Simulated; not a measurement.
# AuCN: an axial (c/a) deformation path

An exercise on one series of results from a longer session: the logs are not shown, and one member is left open.

Method: DFT r2SCAN, scalar-relativistic, plane waves, PAW.

### The starting structure

It takes space group P6mm (No. 183, hexagonal). The conventional cell has a = 3.662 Å, b = 3.662 Å, c = 5.113 Å, α = 90.00°, β = 90.00°, γ = 120.00°. C (site symmetry 6mm) has 1 N at 1.17 Å as nearest neighbours. Around Au (site symmetry 6mm) lie 1 C at 1.94 Å and 1 N at 2.00 Å. N (site symmetry 6mm) is surrounded by 1 C at 1.17 Å.

As a file:

```
C Au N
1.0
     3.66158    0.00000    0.00000
    -1.83079    3.17102    0.00000
     0.00000    0.00000    5.11346
C Au N
1 1 1
Direct
  0.00000 0.00000 0.39928
  0.00000 0.00000 0.01914
  0.00000 0.00000 0.62758
```

It goes back to an entry of the Materials Project, which need not be the stable form.

The cell is taken as given, not relaxed at this level.

Set-up of the first run:

At fixed volume and fractional coordinates, lengths along (0.000, 0.000, 1.000) are scaled against those across it; ρ is that ratio over its starting value.

File input.yaml:

```yaml
crystal:
  lattice:
    - [3.8654097406, 0.0, 0.0]
    - [-1.9327048703, 3.3475430314, 0.0]
    - [0.0, 0.0, 4.5883933709]
  atoms:
    - { symbol: C, position: [0.0, 0.0, 0.39928] }
    - { symbol: Au, position: [0.0, 0.0, 0.019144] }
    - { symbol: "N", position: [0.0, 0.0, 0.627577] }
basis:
  ecutwfc: 500
kpoints:
  mp_grid: { grid: [9, 9, 6] }
hamiltonian:
  xc: r2scan
scf:
  occupations: { method: gaussian, width: 0.05 }
output:
  forces: true
  stress: true
  eigenvalues: true
```

Run with:

```sh
dft run input.yaml --threads 1 --pin off --max-ram 1228MiB --backend cpu --events-out ev --progress --plain --runs-dir out
```

Steps of the session up to this table: At ρ = 0.850; Point ρ = 1.200; At ρ = 0.920; ρ = 1.100.

One table of the session follows, with a row left open; its other results are not shown here.

| ρ | ΔE (meV/atom) | pressure (GPa) | gap on the mesh (eV) |
| --- | --- | --- | --- |
| 0.850 | 657.5 | 38.4 | 2.87 |
| 0.920 | 128.4 | 14.7 | 2.57 |
| 1.000 | 0.0 | -3.5 | 2.32 |
| 1.100 | ? | ? | ? |
| 1.200 | 669.7 | -24.7 | 1.88 |

Q: Estimate the row for ρ = 1.100 from the others.

Worked estimate for «ΔE (meV/atom)». A straight line through the neighbours (1.000, 0.0) and (1.200, 669.7) gives 0.0 + (669.7 − 0.0) × (1.100 − 1.000) / (1.200 − 1.000) = 334.9; a parabola fitted to 3 rows on both sides gives 157.9.

**Answer.** ΔE (meV/atom): 231.4; pressure (GPa): -17.3; gap on the mesh (eV): 2.07. In «ΔE (meV/atom)» the line misses by +103.5 and the parabola by -73.5.

Timing: 4 of the runs behind this (r2SCAN single point; inputs of 3 atoms) took 12 to 14 s of wall time each, on one thread (processor not recorded). The program was a development build.
